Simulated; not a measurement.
The system is Mn3Si.

```
Mn Si
1.0
     0.00000    2.86100    2.86100
     2.86100    0.00000    2.86100
     2.86100    2.86100    0.00000
Mn Si
3 1
Direct
  0.75000 0.75000 0.75000
  0.25000 0.25000 0.25000
  0.50000 0.50000 0.50000
  0.00000 0.00000 0.00000
```

Below is the output of the program for this cell. Logs are shortened: lines on timing, memory, paths and dates and some standing lists are left out, and cuts for length are marked.

```text
Warning: output.stress: scf.convergence.dr2_threshold = 1e-7 eV (the SCF's general default) is looser than the 4e-10 eV advised for a printed stress (1e-10 eV for each atom of the cell: 4). What an SCF threshold leaves in a stress goes as its square root, and in the free energy as the threshold itself, and one threshold admits the most on a small cell: of the crystals measured, under no hybrid functional and no lock of the moments, on runs that ended without the residual-converged pass, on stresses that held no estimate of that error, the worst erred by over 100 MPa in a component at 1e-7 eV an atom and by under 5 at 1e-10. Set scf.convergence.dr2_threshold to 4e-10 eV or tighter. The threshold is an SCF's pass mark: one that does not reach it within its budget of iterations ends unconverged, or closes short of it on a stop that the run arms, and scf.convergence.dr2_threshold's page says what that costs each kind of run
Warning: RAYON_NUM_THREADS=2 ignored (pool sized by the plan → 2); use --threads N
Engine: dft, aarch64-unknown-linux-gnu
Pseudopotentials: kind: paw
Pseudopotential: Mn, paw, valence charge 15, recommended cutoff 420 eV (normal), Mn.paw
Pseudopotential: Si, paw, valence charge 4, recommended cutoff 420 eV (normal), Si.paw
Functional definition: PBE
  parameter kappa = 0.804
  parameter beta = 0.06672455060314922
  exchange = pbe_x(kappa = kappa, mu = beta*pi^2/3)
  correlation = pbe_c(beta = beta)
Crystal: 4 atoms, lattice volume = 46.836 Å³
Basis set: ecut = 420 eV, 941 PW (Γ), exchange–correlation on 60×60×60 points (8 copies of the dense FFT grid, shifted against one another)
Bands: 32, of which v1, the nominal top of the filled ones, is band 25 counted from 1 (24 counted from 0)
Symmetry: 48 space group operations
Space group: Fm-3m (ITA 225), of the structure as read, at distance tolerance 3.6e-5 Å
Magnetic group: BNS 225.116 (UNI 1618), of the structure as read, at distance tolerance 3.6e-5 Å
k-points: 20 of 343
Non-local potential: Mn, projectors of the file, l = 0: 3, l = 1: 2, l = 2: 3, l = 3: 1
[... 28 lines left out ...]
Spin contamination: 0.0360 ħ² per cell (⟨S²⟩ above its minimum at these occupations)
Per-site moments (μB) at R_I (Å): [(0.5387082320343153, 1.0220507055937524), (0.5387082320343156, 1.0220507055937527), (1.845889170204547, 1.0220507055937524), (-0.010621476905329134, 1.0220507055937524)]
Free energy (F): -12333.395934 eV
Harris-Foulkes:  -12333.395934 eV  (|F-HF|=4.25e-8)
Internal energy: -12333.370991 eV  (E = F + TS)
E sigma→0 (E₀):  -12333.383462 eV
Entropy (-TS):   -0.024943 eV (-6.236 meV/atom)
Fermi energy:    17.144464 (↑ 17.249378, ↓ 17.041254) eV
--- Per-component energies (eV) ---
  E_band       = -562.964745
  E_kinetic    = 966.637675
  E_local      = -5738.170848  (includes V_loc(G=0)·N_el)
  E_nonlocal   = 741.415516
  E_hartree    = 2425.090188
  E_xc         = -401.451168
  E_vxc        = -490.469822  (∫ρ·V_xc dr)
  E_paw        = -4408.624901  (= ΣΔE_a)
  E_vpaw       = -892.560499  (= ΣTr[D̂ρ^β])
  E_aug_tail   = -0.000021  (compensation charges beyond the density's cutoff)
  E_ewald      = -5918.267432
  E_smearing   = -0.024943  (= −TS)
  E_closure    = 0.000000  (closes the sum)
  Σ components = -12333.395934   (vs F -12333.395934, Δ=0.00e0)
--- Forces (eV/Å), atoms counted from 1 ---
  atom   1  Mn     0.00000000    -0.00000000     0.00000000
  atom   2  Mn     0.00000000    -0.00000000     0.00000000
  atom   3  Mn     0.00000000    -0.00000000    -0.00000000
  atom   4  Si    -0.00000000     0.00000000    -0.00000000
  max |Σ_I F_I| component: 5.78e-18 eV/Å
--- Stress (GPa, compression-positive) ---
      -12.049697      -0.000000      -0.000000
       -0.000000     -12.049697      -0.000000
       -0.000000       0.000000     -12.049697
  P = ⅓ Tr σ = -12.0497 GPa (-120.497 kbar)
--- Band table (eV; the first three rows and the last of 40) ---
  k-point 0 ↑: bands = ["-62.8721", "-62.0871", "-62.0678", "-31.6458", "-31.6458", "-31.6458", "-30.8911", "-30.8911", "-30.8911", "-30.7854", "-30.7854", "-30.7854", "6.1482", "13.2425", "13.2425", "13.2425", "13.2842", "13.2842", "14.9198", "14.9198", "14.9198", "17.0158", "17.0158", "17.2477", "17.2477", "17.2477", "17.9890", "17.9890", "20.6975", "21.5936", "21.5936", "21.5936"]
  k-point 1 ↑: bands = ["-62.8712", "-62.0867", "-62.0691", "-31.6483", "-31.6483", "-31.6463", "-30.8853", "-30.8853", "-30.8797", "-30.7976", "-30.7889", "-30.7889", "6.4168", "12.9318", "12.9495", "12.9495", "13.7934", "13.7934", "14.8144", "14.8920", "14.8920", "16.9074", "16.9508", "16.9508", "17.0701", "17.0701", "17.9705", "17.9705", "20.4521", "21.4728", "21.5136", "21.5136"]
  k-point 2 ↑: bands = ["-62.8691", "-62.0853", "-62.0726", "-31.6538", "-31.6538", "-31.6464", "-30.8705", "-30.8705", "-30.8551", "-30.8249", "-30.7985", "-30.7985", "7.1618", "12.0545", "12.8446", "12.8446", "14.3966", "14.3966", "14.5322", "14.9012", "14.9012", "16.5499", "16.5529", "16.5529", "16.9628", "16.9628", "17.8131", "17.8131", "19.0800", "21.2786", "21.4049", "21.4049"]
  k-point 19 ↓: bands = ["-61.4741", "-61.4731", "-60.7829", "-30.3696", "-30.3223", "-30.3022", "-30.2736", "-30.2112", "-30.2036", "-29.5588", "-29.5469", "-29.5280", "8.8288", "12.0141", "12.1825", "13.5828", "14.4619", "15.3416", "15.4797", "15.7952", "16.1998", "16.3371", "16.6061", "17.0676", "18.1955", "18.3824", "18.5517", "18.7601", "18.7977", "18.9937", "19.1118", "23.2627"]
```

**Question.** Write the input and the command behind it.

**Answer.** Single point with PBE, collinear spin, ferromagnetic start. The files as run (others can give the same):

input.yaml
```yaml
crystal:
  lattice:
    - [0.0, 2.861, 2.861]
    - [2.861, 0.0, 2.861]
    - [2.861, 2.861, 0.0]
  atoms:
    - { symbol: Mn, position: [0.75, 0.75, 0.75], spin: 1.0 }
    - { symbol: Mn, position: [0.25, 0.25, 0.25], spin: 1.0 }
    - { symbol: Mn, position: [0.5, 0.5, 0.5], spin: 1.0 }
    - { symbol: Si, position: [0.0, 0.0, 0.0] }
hamiltonian:
  xc: pbe
  pseudopotentials: { kind: paw }
magnetization:
  spin_polarized: true
  initial_magnetization: 3.0
  spin_locking: { lock_magnetization: hard }
kpoints:
  mp_grid: { grid: [7, 7, 7] }
scf:
  occupations: { method: fermi_dirac, width: 0.05 }
  lower_state_search: "off"
output:
  forces: true
  stress: true
  eigenvalues: true
  write_density: true
  write_potential: true
  elf: true
  volumetric_format: npy
```

Potentials or basis: built-in PAW.
The run is started by
```console
$ dft run input.yaml --threads 2 --pin off --max-ram 5632MiB --backend cpu --events-out ev --progress --plain --runs-dir out
```

Caveat: the total moment is fixed, so each spin has its own Fermi level; the thresholds are loose for stress.

Timing: the PBE single point behind this (4 atoms in its input) took 3.6 s of wall time on 2 threads of Arm Neoverse V1, with a peak memory of 0.34 GiB. The host was shared, so the time is rough. The program was a development build.
